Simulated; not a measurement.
# Point defect: Au on a Si site in Si

Level of theory: DFT PBE, scalar-relativistic, plane waves, PAW. (420 eV cutoff, 2×2×2 k-mesh, Gaussian smearing of 0.01 eV, collinear spin in charge 0 alone)

Host crystal, relaxed:

```
Si
1.0
     0.00000    2.73505    2.73505
     2.73505    0.00000    2.73505
     2.73505    2.73505    0.00000
Si
2
Direct
  0.75000 0.75000 0.75000
  0.50000 0.50000 0.50000
```

Supercell of 16 atoms, rows in host cell vectors: 0 -2 2; 0 0 2; -2 0 2. Atoms relax at the host's cell from a start displaced at random by 0.06 Å near the defect, so other minima may exist. The cell is small, so energies carry finite-size errors of tenths of an eV. The host's Kohn–Sham gap is 0.61 eV.

Spin-orbit coupling is left out, which matters for the bands and energies of heavy elements.

Defect: Au on a Si site at (0.750, 0.750, 0.750) of the host cell, charge 0.

Q: Give the relaxed supercell.

A:
```
CELL_PARAMETERS angstrom
0.00000 5.47009 -5.47009
5.47009 5.47009 0.00000
5.47009 0.00000 -5.47009
ATOMIC_POSITIONS crystal
Au 0.12354 0.12518 0.12666
Si 0.12437 0.62434 0.12758
Si 0.62275 0.12596 0.12746
Si 0.62704 0.62872 0.12317
Si 0.11999 0.12170 0.63020
Si 0.12432 0.62442 0.62585
Si 0.62266 0.12609 0.62577
Si 0.62349 0.62522 0.62672
Si 0.25588 0.74231 0.25199
Si 0.24883 0.25043 0.25900
Si 0.74961 0.75120 0.25251
Si 0.74065 0.25755 0.25187
Si 0.24926 0.74729 0.75281
Si 0.24875 0.25054 0.74378
Si 0.74954 0.75133 0.74877
Si 0.74559 0.25099 0.75270
```
Around the defect: 4 Si at 2.42 Å. The run ended with a moment of 0.25 μB, which may not be the ground spin state.

Cost: 4 runs of about 6.9 core-minutes in all, on Intel Xeon Processor @ 2.10GHz (Emerald Rapids) (shared hosts).